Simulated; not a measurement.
Write the native input for the program that does the following.

| Quantity | Value |
| --- | --- |
| Task | relaxation of cell and atoms |
| Functional | BLYP |
| Dispersion | D4 |
| Potentials or basis | built-in PAW |
| Cutoff | 420 eV (not typed: the program's choice for these potentials) |
| k mesh | 9 × 9 × 9 |
| Occupations | fermi-dirac, width 0.05 eV |
| Spin | collinear spin, ferromagnetic start |
| Starting moments | [0.0, 3.0, 0.0, 0.0] μB |

The system is CrAgS2.

```xyz
4
Lattice="1.7487 1.0096 6.8270 -1.7487 1.0096 6.8270 0.0000 -2.0192 6.8270" Properties=species:S:1:pos:R:3 pbc="T T T"
Ag    0.0000    0.0000   17.2860
Cr    0.0000    0.0000    0.0000
S     0.0000    0.0000    5.4459
S     0.0000    0.0000   14.9245
```

These files were run (other wordings do the same):

input.yaml

```yaml
crystal:
  lattice:
    - [1.7487, 1.0096124157, 6.827]
    - [-1.7487, 1.0096124157, 6.827]
    - [0.0, -2.0192248315, 6.827]
  atoms:
    - { symbol: Ag, position: [0.844, 0.844, 0.844] }
    - { symbol: Cr, position: [0.0, 0.0, 0.0], spin: 3.0 }
    - { symbol: S, position: [0.2659, 0.2659, 0.2659] }
    - { symbol: S, position: [0.7287, 0.7287, 0.7287] }
hamiltonian:
  xc: blyp
  pseudopotentials: { kind: paw }
  dispersion: d4
magnetization:
  spin_polarized: true
kpoints:
  mp_grid: { grid: [9, 9, 9] }
scf:
  occupations: { method: fermi_dirac, width: 0.05 }
output:
  forces: true
  stress: true
relax:
  f_tol: 0.01
  max_steps: 40
  cell: { stress_tol: 0.05 }
```

Potentials or basis: built-in PAW.

Launch:

```sh
$ dft run input.yaml --threads 2 --pin off --max-ram 5632MiB --backend cpu --events-out ev --progress --plain --runs-dir out
```

It gave:

```
Relaxed volume                         : 17.96 Å³/atom
Relaxed cell                           : a = 7.121 Å, b = 7.121 Å, c = 7.121 Å, α = 28.33°, β = 28.33°, γ = 28.33°
Space group after relaxing (to 0.05 Å) : R3m (No. 160)
Energy gained by relaxing              : 3.3 meV/atom
Ionic steps                            : 5
Pressure after relaxing                : 0.0 GPa
Largest force after relaxing           : 0.003 eV/Å
Band gap on the k mesh                 : 0.68 eV
Net moment                             : 3.00 μB per cell
Absolute moment                        : 3.17 μB per cell
Site moments                           : Ag +0.02; Cr +2.62; S +0.00, -0.03 μB
```

Caveat: odd divisions of the mesh miss points on the zone boundary, where band edges often lie, so the gap on the mesh can be too wide; the plane-wave basis is chosen anew once the cell has moved, so the energies of steps on either side of that aren't comparable; a cell with one magnetic atom can't hold antiferromagnetic order, which such compounds often take; the PAW data sets come from PBE, with cores solved anew for the run's functional, which leaves a small shift of forces and pressure.

It took 29 s on 2 threads of AMD EPYC 9R45 96-Core Processor (Zen 5), on a shared host, peak memory 0.62 GiB.
